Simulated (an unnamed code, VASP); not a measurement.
Two plane-wave programs on TaS2

INCAR

```
SYSTEM = TaS2
PREC = Accurate ; ENCUT = 520
EDIFF = 1E-6 ; ISMEAR = 0
SIGMA = 0.03 ; LREAL = .FALSE.
LASPH = .TRUE. ; NELM = 100
ALGO = Normal ; ISIF = 2
LWAVE = .FALSE. ; LCHARG = .TRUE.
GGA = PE ; LELF = .TRUE.
LVHAR = .TRUE. ; NBANDS = 18
```

Contents of KPOINTS:

```
Automatic mesh
0
G
  9 9 5
  0 0 0
```

File POSCAR:

```
TaS2
1.0
    3.3500000000      0.0000000000      0.0000000000
   -1.6750000000      2.9011851027      0.0000000000
    0.0000000000      0.0000000000      5.8600000000
Ta S
1 2
Direct
    0.0000000000      0.0000000000      0.0000000000
    0.6666666667      0.3333333333      0.7500000000
    0.3333333333      0.6666666667      0.2500000000
```

The input input.yaml:

```yaml
crystal:
  lattice:
    - [3.35, 0.0, 0.0]
    - [-1.675, 2.9011851027, 0.0]
    - [0.0, 0.0, 5.86]
  atoms:
    - { symbol: Ta, position: [0.0, 0.0, 0.0] }
    - { symbol: S, position: [0.6666666667, 0.3333333333, 0.75] }
    - { symbol: S, position: [0.3333333333, 0.6666666667, 0.25] }
hamiltonian:
  xc: pbe
  pseudopotentials: { kind: paw }
kpoints:
  mp_grid: { grid: [9, 9, 5] }
scf:
  occupations: { method: gaussian, width: 0.03 }
output:
  forces: true
  stress: true
  eigenvalues: true
  write_density: true
  write_potential: true
  elf: true
  volumetric_format: npy
```

Alike in both runs: task single point; functional PBE; k mesh 9 × 9 × 5; occupations gaussian, width 0.03 eV; no spin polarisation.

|  | VASP | unnamed code |
| --- | --- | --- |
| version | VASP 6.6.1 | unnamed code |
| potentials or method | VASP PAW PBE potentials, release 64 (Ta_pv, S) | unnamed-code PAW |
| plane-wave cutoff (eV) | 520 | 420 |
| valence electrons in the cell | 23 | 25 |

|  | VASP | unnamed code | unnamed code less VASP |
| --- | --- | --- | --- |
| gap on the k mesh at the Fermi level (eV) | none | none | - |
| pressure (GPa) | 9.1 | 9.1 | 0.00 |
| largest component of the traceless stress (GPa) | 3.40 | 3.33 | -0.068 |
| rms of the force components (eV/Å) | 0.594 | 0.588 | -0.0058 |

Atom by atom the forces differ by 0.006 eV/Å (rms over components). A gap of «none» marks a metal or a gap that the smearing closes. The functional is the same, so the differences come from potentials, cutoffs and numerics. The two sets of potentials don't hold the same shells in valence.

Caveats: this functional lacks dispersion, which binds the layers, so the pressure and a relaxed spacing across them are unreliable; forces of over 1 eV/Å show positions far from the minimum, so gaps and moduli don't describe the material at rest. The runs have no spin-orbit coupling, so splittings on Ta are missing.

Run times:

|  | VASP | unnamed code |
| --- | --- | --- |
| wall time | not given | 6.2 s |
| run on | 1 core | 2 threads |
| processor | Intel Xeon Platinum 8488C (Sapphire Rapids) | Intel Xeon at 2.5 GHz (Skylake/Cascade Lake) |
| launch command | `mpirun -np 1 vasp_std > vasp.out` | `dft run input.yaml --threads 2 --pin off --max-ram 5632MiB --backend cpu --events-out ev --progress --plain --runs-dir out` |

Each run was timed once on a host shared with other jobs, which can slow it. A time includes anything else that the run computed. The unnamed code was a development build.
